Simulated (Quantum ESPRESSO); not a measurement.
# ZrO2 (P2_1/c) in Quantum ESPRESSO: band structure with Q2D

Aim: the band structure of ZrO2 with Q2D.

All numbers are computed with Quantum ESPRESSO 7.5; they aren't measurements. Logs are shortened: lines on timing, memory, paths and dates and some standing lists are left out, and cuts for length are marked.

**Experimental background.**

“The Role of Oxygen Vacancies in Phase Transition and the Optical Absorption Properties within Nanocrystalline ZrO2”, 2024, pmc:11173411 quotes, for a bulk crystal of ZrO2: band gap 5.83 eV (direct).

How close the calculation comes is told below.

## (1) The structure

It takes space group P2_1/c (No. 14, monoclinic). The conventional cell has a = 5.149 Å, b = 5.202 Å, c = 5.323 Å, α = 90.00°, β = 99.16°, γ = 90.00°. Around Zr (site symmetry 1) lie 7 O at 2.05 to 2.27 Å. O (site symmetry 1) has 3 Zr at 2.05 to 2.16 Å as nearest neighbours. Around O (site symmetry 1) lie 4 Zr at 2.15 to 2.27 Å.

## (2) Band structure, Q2D

Input file pw.in:

```
&CONTROL
  calculation = 'scf'
  prefix = 'pwscf'
  outdir = './tmp'
  pseudo_dir = './pseudo'
  tprnfor = .true.
  tstress = .true.
  disk_io = 'low'
/
&SYSTEM
  ibrav = 0
  A = 5.1487
  nat = 12
  ntyp = 2
  ecutwfc = 84
  nbnd = 62
  input_dft = 'q2d'
  occupations = 'smearing'
  smearing = 'fd'
  degauss = 0.00367493
/
&ELECTRONS
  conv_thr = 2.4d-09
  electron_maxstep = 120
  mixing_beta = 0.5
/
ATOMIC_SPECIES
Zr    91.2240 Zr.upf
O     15.9990 O.upf
CELL_PARAMETERS alat
   1.0000000000    0.0000000000    0.0000000000
   0.0000000000    1.0104103949    0.0000000000
  -0.1646555061    0.0000000000    1.0206768222
ATOMIC_POSITIONS alat
Zr     0.1594592462    0.4650919048    0.7236598669
Zr     0.5935574947    0.9702971022    0.8073553664
Zr     0.6758852477    0.5453184901    0.2970169553
Zr     0.2417869992    0.0401132927    0.2133214558
O     -0.0699479548    0.1702541515    0.8637987946
O      0.8229646957    0.6754593490    0.6672164387
O      0.9052924487    0.8401562433    0.1568780276
O      0.0123797982    0.3349510459    0.3534603835
O      0.2877693285    0.7518463748    0.9994467443
O      0.4652474124    0.2466411774    0.5315684890
O      0.5475751655    0.2585640200    0.0212300779
O      0.3700970815    0.7637692175    0.4891083332
K_POINTS automatic
4 4 4 0 0 0
```

Input file bands.in:

```
&CONTROL
  calculation = 'bands'
  prefix = 'pwscf'
  outdir = './tmp'
  pseudo_dir = './pseudo'
  disk_io = 'low'
  verbosity = 'high'
/
&SYSTEM
  ibrav = 0
  A = 5.1487
  nat = 12
  ntyp = 2
  ecutwfc = 84
  nbnd = 62
  input_dft = 'q2d'
  occupations = 'smearing'
  smearing = 'fd'
  degauss = 0.00367493
/
&ELECTRONS
  conv_thr = 1d-08
  electron_maxstep = 120
  mixing_beta = 0.5
  diago_full_acc = .true.
/
ATOMIC_SPECIES
Zr    91.2240 Zr.upf
O     15.9990 O.upf
CELL_PARAMETERS alat
   1.0000000000    0.0000000000    0.0000000000
   0.0000000000    1.0104103949    0.0000000000
  -0.1646555061    0.0000000000    1.0206768222
ATOMIC_POSITIONS alat
Zr     0.1594592462    0.4650919048    0.7236598669
Zr     0.5935574947    0.9702971022    0.8073553664
Zr     0.6758852477    0.5453184901    0.2970169553
Zr     0.2417869992    0.0401132927    0.2133214558
O     -0.0699479548    0.1702541515    0.8637987946
O      0.8229646957    0.6754593490    0.6672164387
O      0.9052924487    0.8401562433    0.1568780276
O      0.0123797982    0.3349510459    0.3534603835
O      0.2877693285    0.7518463748    0.9994467443
O      0.4652474124    0.2466411774    0.5315684890
O      0.5475751655    0.2585640200    0.0212300779
O      0.3700970815    0.7637692175    0.4891083332
K_POINTS crystal
60
 0.0000000000  0.0000000000  0.0000000000 1
 0.0000000000  0.0000000000  0.0833333333 1
 0.0000000000  0.0000000000  0.1666666667 1
 0.0000000000  0.0000000000  0.2500000000 1
 0.0000000000  0.0000000000  0.3333333333 1
 0.0000000000  0.0000000000  0.4166666667 1
 0.0000000000  0.0000000000  0.5000000000 1
-0.0867972206  0.0000000000  0.5142916403 1
-0.1735944412  0.0000000000  0.5285832806 1
-0.2603916618  0.0000000000  0.5428749209 1
-0.3471888824  0.0000000000  0.5571665611 1
-0.4339861030  0.0000000000  0.5714582014 1
-0.5000000000  0.0000000000  0.5000000000 1
-0.5000000000  0.0833333333  0.5000000000 1
-0.5000000000  0.1666666667  0.5000000000 1
-0.5000000000  0.2500000000  0.5000000000 1
-0.5000000000  0.3333333333  0.5000000000 1
-0.5000000000  0.4166666667  0.5000000000 1
-0.5000000000  0.5000000000  0.5000000000 1
-0.5660138970  0.5000000000  0.4285417986 1
-0.5528111176  0.5000000000  0.3428334389 1
-0.5396083382  0.5000000000  0.2571250791 1
-0.5264055588  0.5000000000  0.1714167194 1
-0.5132027794  0.5000000000  0.0857083597 1
-0.5000000000  0.5000000000  0.0000000000 1
-0.5000000000  0.4285714286  0.0000000000 1
-0.5000000000  0.3571428571  0.0000000000 1
-0.5000000000  0.2857142857  0.0000000000 1
-0.5000000000  0.2142857143  0.0000000000 1
-0.5000000000  0.1428571429  0.0000000000 1
-0.5000000000  0.0714285714  0.0000000000 1
-0.5000000000  0.0000000000  0.0000000000 1
-0.5110023162  0.0000000000  0.0714236331 1
-0.5220046323  0.0000000000  0.1428472662 1
-0.5330069485  0.0000000000  0.2142708993 1
-0.5440092647  0.0000000000  0.2856945324 1
-0.5550115808  0.0000000000  0.3571181655 1
-0.5660138970  0.0000000000  0.4285417986 1
-0.4339861030  0.5000000000  0.5714582014 1
-0.3616550858  0.5000000000  0.5595485012 1
-0.2893240687  0.5000000000  0.5476388009 1
-0.2169930515  0.5000000000  0.5357291007 1
-0.1446620343  0.5000000000  0.5238194005 1
-0.0723310172  0.5000000000  0.5119097002 1
 0.0000000000  0.5000000000  0.5000000000 1
 0.0000000000  0.5000000000  0.4285714286 1
 0.0000000000  0.5000000000  0.3571428571 1
 0.0000000000  0.5000000000  0.2857142857 1
 0.0000000000  0.5000000000  0.2142857143 1
 0.0000000000  0.5000000000  0.1428571429 1
 0.0000000000  0.5000000000  0.0714285714 1
 0.0000000000  0.5000000000  0.0000000000 1
 0.0000000000  0.0000000000  0.5000000000 1
 0.0000000000  0.0714285714  0.5000000000 1
 0.0000000000  0.1428571429  0.5000000000 1
 0.0000000000  0.2142857143  0.5000000000 1
 0.0000000000  0.2857142857  0.5000000000 1
 0.0000000000  0.3571428571  0.5000000000 1
 0.0000000000  0.4285714286  0.5000000000 1
 0.0000000000  0.5000000000  0.5000000000 1
```

Potentials or basis: PseudoDojo 0.4.1 SR PBE standard.

The run is started by

```console
OMP_NUM_THREADS=1 pw.x -in pw.in > pw.out
OMP_NUM_THREADS=1 pw.x -in bands.in > bands.out
```

pw.out:

```text
This program is part of the open-source Quantum ESPRESSO suite
     for quantum simulation of materials; please cite
         "P. Giannozzi et al., J. Phys.:Condens. Matter 21 395502 (2009);
         "P. Giannozzi et al., J. Phys.:Condens. Matter 29 465901 (2017);
         "P. Giannozzi et al., J. Chem. Phys. 152 154105 (2020);
     in publications or presentations arising from this work. More details at

     IMPORTANT: XC functional enforced from input :
     Exchange-correlation= Q2D
                           (   1   4  19  12   0   0   0)
     Any further DFT definition will be discarded
     Please, verify this is what you really want

     Message from routine setup:
     using ibrav=0 with symmetry is DISCOURAGED, use correct ibrav instead

     G-vector sticks info
     --------------------
     sticks:   dense  smooth     PW     G-vecs:    dense   smooth      PW
     Sum        2557    2557    721                98819    98819   14849

     Using Slab Decomposition

     bravais-lattice index     =            0
     lattice parameter (alat)  =       9.7296  a.u.
     unit-cell volume          =     949.8946 (a.u.)^3
     number of atoms/cell      =           12
     number of atomic types    =            2
     number of electrons       =        96.00
     number of Kohn-Sham states=           62
     kinetic-energy cutoff     =      84.0000  Ry
     charge density cutoff     =     336.0000  Ry
     scf convergence threshold =      2.4E-09
     mixing beta               =       0.5000
     number of iterations used =            8  plain     mixing
     Exchange-correlation= Q2D
                           (   1   4  19  12   0   0   0)

     celldm(1)=   9.729633  celldm(2)=   0.000000  celldm(3)=   0.000000
     celldm(4)=   0.000000  celldm(5)=   0.000000  celldm(6)=   0.000000

     crystal axes: (cart. coord. in units of alat)
               a(1) = (   1.000000   0.000000   0.000000 )
               a(2) = (   0.000000   1.010410   0.000000 )
               a(3) = (  -0.164656   0.000000   1.020677 )

     reciprocal axes: (cart. coord. in units 2 pi/alat)
               b(1) = (  1.000000 -0.000000  0.161320 )
               b(2) = (  0.000000  0.989697 -0.000000 )
               b(3) = (  0.000000  0.000000  0.979742 )

     PseudoPot. # 1 for Zr read from file:
     Zr.upf
     Pseudo is Norm-conserving + core correction, Zval = 12.0
     Generated using ONCVPSP code by D. R. Hamann
     Using radial grid of 1622 points,  6 beta functions with:
                l(1) =   0
                l(2) =   0
                l(3) =   1
                l(4) =   1
                l(5) =   2
                l(6) =   2

     PseudoPot. # 2 for O  read from file:
[... 161 lines left out ...]
    -7.1241  -6.1140  -5.9456  -5.8482  -5.2771  -5.1848  -4.9650  -4.8577
     5.2776   5.2885   5.8166   5.9150   5.9597   6.2821   7.1816   7.3555
     7.6003   7.8015   7.8632   7.9037   8.5260   8.5751   8.6239   8.6618
     8.7859   9.2466   9.3353   9.6035   9.8458   9.9421  10.2301  10.4467
    14.2885  14.7253  14.9677  15.2659  15.3667  15.7467  15.8785  16.2077
    16.2387  16.5627  16.7990  16.9518  17.1469  17.4074
[... 223 lines left out ...]
   -36.7945 -36.7749 -36.7610 -36.7433 -15.4754 -15.3396 -15.2486 -15.2460
   -15.2381 -15.1026 -14.9790 -14.9771 -14.8955 -14.8610 -14.8394 -14.8008
    -6.5042  -5.9855  -5.9090  -5.7199  -5.5887  -5.2545  -5.1543  -5.1146
     5.2862   5.8281   5.9437   6.1269   6.1627   6.2823   6.8889   7.1095
     7.2406   7.4546   7.8706   7.8941   8.3054   8.6651   8.8089   8.8333
     8.9792   9.1672   9.1760   9.5636   9.7285   9.8833  10.0238  10.3700
    13.9699  14.8691  14.9174  15.0940  15.5051  15.5339  15.7847  16.0525
    16.7374  16.8373  16.9201  16.9708  17.5650  17.7378

          k =-0.5000 0.0000 0.1643 ( 12373 PWs)   bands (ev):

   -36.7912 -36.7686 -36.7676 -36.7462 -15.4533 -15.3376 -15.2944 -15.2930
   -15.1884 -15.1314 -15.0432 -14.9484 -14.8639 -14.8416 -14.8371 -14.7741
    -6.3907  -5.9898  -5.8823  -5.7285  -5.5335  -5.2919  -5.2884  -5.1465
     5.6478   5.8251   6.0740   6.0935   6.1680   6.3534   6.7630   7.1713
     7.2565   7.5722   7.7286   8.1109   8.1175   8.5458   8.7189   8.8893
     8.9584   9.1251   9.2830   9.3354   9.6087   9.6336   9.8689  10.3531
    14.0208  14.5428  15.0092  15.1796  15.4889  15.6499  15.8284  15.8459
    16.5456  16.8373  17.0565  17.1217  17.6721  17.9673
[... 14 lines left out ...]
   -36.7897 -36.7757 -36.7603 -36.7479 -15.4638 -15.3686 -15.2967 -15.2858
   -15.2110 -15.1179 -14.9567 -14.9374 -14.8801 -14.8592 -14.8183 -14.8065
    -6.4422  -5.9507  -5.8885  -5.8097  -5.5693  -5.3385  -5.1635  -5.1001
     5.5894   5.8999   6.0076   6.1466   6.3302   6.6089   6.8165   7.2408
     7.2918   7.4800   7.7883   7.9762   8.2211   8.3144   8.4770   8.6200
     8.9453   9.3027   9.3105   9.3623   9.5740   9.7850   9.8361  10.0908
    14.2659  14.4949  15.0041  15.2311  15.6047  15.6441  15.8843  15.9829
    16.1670  16.5450  17.2444  17.4642  17.6825  17.8029

          k =-0.5000 0.2474 0.1643 ( 12343 PWs)   bands (ev):

   -36.7871 -36.7722 -36.7642 -36.7501 -15.4896 -15.4315 -15.3903 -15.3076
   -15.1453 -15.0557 -14.9473 -14.9093 -14.8726 -14.8398 -14.8130 -14.7845
    -6.4297  -6.0252  -5.9898  -5.9310  -5.3856  -5.3133  -5.1365  -5.0606
     5.8262   5.9167   6.0861   6.2077   6.3403   6.5999   6.9292   7.0088
     7.1653   7.4709   7.9086   8.0034   8.3553   8.4126   8.5249   8.7580
     8.8516   9.0472   9.1290   9.2496   9.4086   9.6645   9.8168  10.0971
    14.1782  14.6476  14.7118  15.3095  15.4892  15.5690  15.7864  15.9621
    16.3223  16.6025  16.8398  17.3653  17.6567  17.8829

          k =-0.5000 0.2474-0.5705 ( 12350 PWs)   bands (ev):

   -36.7789 -36.7789 -36.7579 -36.7579 -15.4862 -15.4862 -15.4134 -15.4134
   -15.0157 -15.0157 -14.9531 -14.9531 -14.8511 -14.8511 -14.7660 -14.7660
    -6.2897  -6.2897  -6.0164  -6.0164  -5.2210  -5.2210  -5.1133  -5.1133
     5.9670   5.9670   6.3350   6.3350   6.4824   6.4824   6.7690   6.7690
     7.5259   7.5259   7.8899   7.8899   8.2117   8.2117   8.5540   8.5540
     9.0204   9.0204   9.0802   9.0802   9.6542   9.6542   9.8071   9.8071
    14.2209  14.2209  15.1217  15.1217  15.3449  15.3449  15.9849  15.9849
    16.3172  16.3172  17.0730  17.0730  17.7205  17.7205

          k =-0.5000-0.4948-0.0807 ( 12328 PWs)   bands (ev):

   -36.7804 -36.7804 -36.7564 -36.7564 -15.4311 -15.4311 -15.3171 -15.3171
   -15.1531 -15.1531 -14.9561 -14.9561 -14.8372 -14.8372 -14.8061 -14.8061
    -6.2259  -6.2259  -5.8077  -5.8077  -5.4604  -5.4604  -5.1532  -5.1532
     6.0396   6.0396   6.3163   6.3163   6.4613   6.4613   6.8356   6.8356
     7.5258   7.5258   7.7744   7.7744   8.3552   8.3552   8.5938   8.5938
     8.8731   8.8731   9.0581   9.0581   9.5103   9.5103   9.8745   9.8745
    14.6117  14.6117  14.9495  14.9495  15.7700  15.7700  15.9167  15.9167
    16.1525  16.1525  17.5133  17.5133  17.5687  17.5687

          k =-0.5000-0.4948 0.1643 ( 12342 PWs)   bands (ev):

   -36.7787 -36.7787 -36.7581 -36.7581 -15.5004 -15.5004 -15.4104 -15.4104
   -15.0282 -15.0282 -14.9139 -14.9139 -14.8360 -14.8360 -14.7943 -14.7943
    -6.3233  -6.3233  -6.0249  -6.0249  -5.2341  -5.2341  -5.0638  -5.0638
     6.1360   6.1360   6.2922   6.2922   6.4291   6.4291   6.8747   6.8747
     7.6674   7.6674   7.8547   7.8547   8.0080   8.0080   8.6620   8.6620
     8.9545   8.9545   9.1613   9.1613   9.4022   9.4022   9.7336   9.7336
    14.5025  14.5025  14.9505  14.9505  15.5380  15.5380  15.8382  15.8382
    16.2683  16.2683  17.0830  17.0830  17.7125  17.7125

          k =-0.5000-0.4948-0.5705 ( 12316 PWs)   bands (ev):

   -36.7766 -36.7766 -36.7602 -36.7602 -15.5406 -15.5406 -15.4843 -15.4843
   -14.9354 -14.9354 -14.8705 -14.8705 -14.8548 -14.8548 -14.7803 -14.7803
    -6.4078  -6.4078  -6.1580  -6.1580  -5.0946  -5.0946  -4.9847  -4.9847
     6.0786   6.0786   6.3492   6.3492   6.5570   6.5570   6.9324   6.9324
     7.6698   7.6698   7.7908   7.7908   8.1710   8.1710   8.3031   8.3031
     8.9365   8.9365   9.2139   9.2139   9.4234   9.4234   9.7386   9.7386
    14.3870  14.3870  14.9438  14.9438  15.3662  15.3662  15.6701  15.6701
    16.5572  16.5572  16.6301  16.6301  17.7803  17.7803

     the Fermi energy is    11.6719 ev

!    total energy              =    -668.57997353 Ry
     estimated scf accuracy    <          6.3E-11 Ry
     smearing contrib. (-TS)   =      -0.00000000 Ry
     internal energy E=F+TS    =    -668.57997353 Ry

     The total energy is F=E-TS. E is the sum of the following terms:
     one-electron contribution =    -127.57651871 Ry
     hartree contribution      =     120.60625027 Ry
     xc contribution           =    -144.53275592 Ry
     ewald contribution        =    -517.07694917 Ry

     convergence has been achieved in  12 iterations

     Forces acting on atoms (cartesian axes, Ry/au):

     atom    1 type  1   force =     0.00083164   -0.00549564    0.00194930
     atom    2 type  1   force =    -0.00083164   -0.00549564   -0.00194930
     atom    3 type  1   force =    -0.00083164    0.00549564   -0.00194930
     atom    4 type  1   force =     0.00083164    0.00549564    0.00194930
     atom    5 type  2   force =    -0.00130095   -0.00039746   -0.00005452
     atom    6 type  2   force =     0.00130095   -0.00039746    0.00005452
     atom    7 type  2   force =     0.00130095    0.00039746    0.00005452
     atom    8 type  2   force =    -0.00130095    0.00039746   -0.00005452
     atom    9 type  2   force =     0.00190381   -0.00391686   -0.00089033
     atom   10 type  2   force =    -0.00190381   -0.00391686    0.00089033
     atom   11 type  2   force =    -0.00190381    0.00391686    0.00089033
     atom   12 type  2   force =     0.00190381    0.00391686   -0.00089033

     Total force =     0.015007     Total SCF correction =     0.000020

     Computing stress (Cartesian axis) and pressure

          total   stress  (Ry/bohr**3)                   (kbar)     P=      -55.29
  -0.00038324   0.00000000  -0.00005305          -56.38        0.00       -7.80
   0.00000000  -0.00035607   0.00000000            0.00      -52.38        0.00
  -0.00005305   0.00000000  -0.00038827           -7.80        0.00      -57.12

=------------------------------------------------------------------------------=
   JOB DONE.
=------------------------------------------------------------------------------=
```

It took 25 min on 1 thread of Arm Neoverse V1, shared host; peak memory 0.82 GiB.

Results:

* Free energy: -9096.4939 eV
* Pressure: -5.5 GPa
* Largest force: 0.151 eV/Å
* Band gap on the k mesh: 3.52 eV, indirect (least direct gap 3.60 eV)
* Band gap along the path: 3.52 eV, indirect (least direct gap 3.57 eV)

Forces on the atoms (eV/Å):
```
Zr   0.021 -0.141  0.050
Zr  -0.021 -0.141 -0.050
Zr  -0.021  0.141 -0.050
Zr   0.021  0.141  0.050
O   -0.033 -0.010 -0.001
O    0.033 -0.010  0.001
O    0.033  0.010  0.001
O   -0.033  0.010 -0.001
O    0.049 -0.101 -0.023
O   -0.049 -0.101  0.023
O   -0.049  0.101  0.023
O    0.049  0.101 -0.023
```

Stress tensor (GPa, compression positive):
```
-5.64  0.00 -0.78
 0.00 -5.24  0.00
-0.78  0.00 -5.71
```

Levels at the corners of the path, in eV from the valence-band top:
```
point  band 46  band 47  band 48  band 49  band 50  band 51
    Γ    -0.50    -0.22     0.00     3.84     4.28     4.52
    Y    -0.76    -0.47    -0.47     4.12     4.12     4.45
    H    -0.74    -0.63    -0.34     3.65     3.81     4.73
    C    -0.95    -0.48    -0.48     3.72     3.72     4.80
    E    -1.02    -0.71    -0.71     3.94     3.94     4.50
   M1    -1.01    -0.69    -0.69     3.96     3.96     4.52
    A    -0.94    -0.57    -0.57     4.17     4.17     4.50
    X    -0.56    -0.42    -0.08     3.52     4.42     4.47
   H1    -0.74    -0.63    -0.34     3.65     3.81     4.73
    M    -1.01    -0.69    -0.69     3.96     3.96     4.52
    D    -0.90    -0.65    -0.65     4.24     4.24     4.38
    Z    -0.84    -0.43    -0.43     4.39     4.39     4.79
    Y    -0.76    -0.47    -0.47     4.12     4.12     4.45
    D    -0.90    -0.65    -0.65     4.24     4.24     4.38
```

Caveat: the potentials were made for another functional, which shifts forces and pressure; some levels on the path didn't converge.

## (3) Against experiment

Step 2. Against the measured gap of ZrO2, 5.83 eV (direct; quoted in “The Role of Oxygen Vacancies in Phase Transition and the Optical Absorption Properties within Nanocrystalline ZrO2”, 2024, pmc:11173411), the calculated 3.52 eV is off by -2.31 eV. Spin-orbit coupling on Zr is left out. The value is that of Q2D, without temperature or zero-point motion.
